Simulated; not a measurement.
## Na2CrO4: field gradients at two levels of theory

Cell: a computed structure from the Materials Project (it need not be an observed phase), atoms as given.

Space group P-1 (No. 2); a = 5.5638, b = 5.7646, c = 8.8133 Å, α = 83.07°, β = 73.02°, γ = 65.76°.

| site | Wyckoff | site symmetry | x | y | z |
| --- | --- | --- | --- | --- | --- |
| Na1 | 2i | 1 | 0.5970 | 0.7200 | 0.1452 |
| Na2 | 2i | 1 | 0.7720 | 0.2463 | 0.4373 |
| Cr | 2i | 1 | 0.2971 | 0.2960 | 0.2542 |
| O7 | 2i | 1 | 0.5414 | 0.1836 | 0.0889 |
| O8 | 2i | 1 | 0.9976 | 0.4633 | 0.2154 |
| O9 | 2i | 1 | 0.2694 | 0.0490 | 0.3680 |
| O10 | 2i | 1 | 0.3830 | 0.4762 | 0.3471 |

One atom of each set is listed.

First run. The numbers come from a DFT calculation (PBE, plane waves and PAW, scalar-relativistic, 420 eV cutoff, Γ-centred 4×4×3 k-points, Fermi–Dirac smearing 0.02 eV).

| site | V_zz (10²¹ V/m²) | η |
| --- | --- | --- |
| Na1 | -1.09 | 0.38 |
| Na2 | 0.93 | 0.81 |
| Cr | 1.22 | 0.61 |
| O7 | 2.78 | 0.33 |
| O8 | 2.89 | 0.14 |
| O9 | 3.23 | 0.19 |
| O10 | 3.48 | 0.37 |

Second run. The same atoms and settings, except that the functional is r2SCAN and the cutoff is 500 eV.

(1) Given the first result, estimate the second.

Results:

(1) 

| site | V_zz | η | change of V_zz |
| --- | --- | --- | --- |
| Na1 | -1.14 | 0.37 | -0.05 |
| Na2 | 0.96 | 0.80 | +0.03 |
| Cr | 1.19 | 0.67 | -0.03 |
| O7 | 3.32 | 0.31 | +0.54 |
| O8 | 3.31 | 0.11 | +0.42 |
| O9 | 3.66 | 0.18 | +0.43 |
| O10 | 3.95 | 0.33 | +0.47 |

The largest change of V_zz is on O7, from 2.78 to 3.32. In per cent, |V_zz| changes by +3 to +5 on Na, -2 on Cr, +13 to +19 on O (all sites that start above 0.5).

For the first run: The largest force is 0.6 eV/Å, so the atoms aren't at the calculated equilibrium and relaxing them would move these values.
For the second run: The largest force is 1.2 eV/Å, so the atoms aren't at the calculated equilibrium and relaxing them would move these values.

Of two timed runs behind this (inputs of 14 atoms), the shorter needed 33 s of wall time and the longer 71 s, on one thread of Arm Neoverse V2. Launch command: `dft run input.yaml --threads 1 --pin off --max-ram 2560MiB --backend cpu --events-out ev --progress --plain --runs-dir out`. The hosts were shared, and the program was a development build.
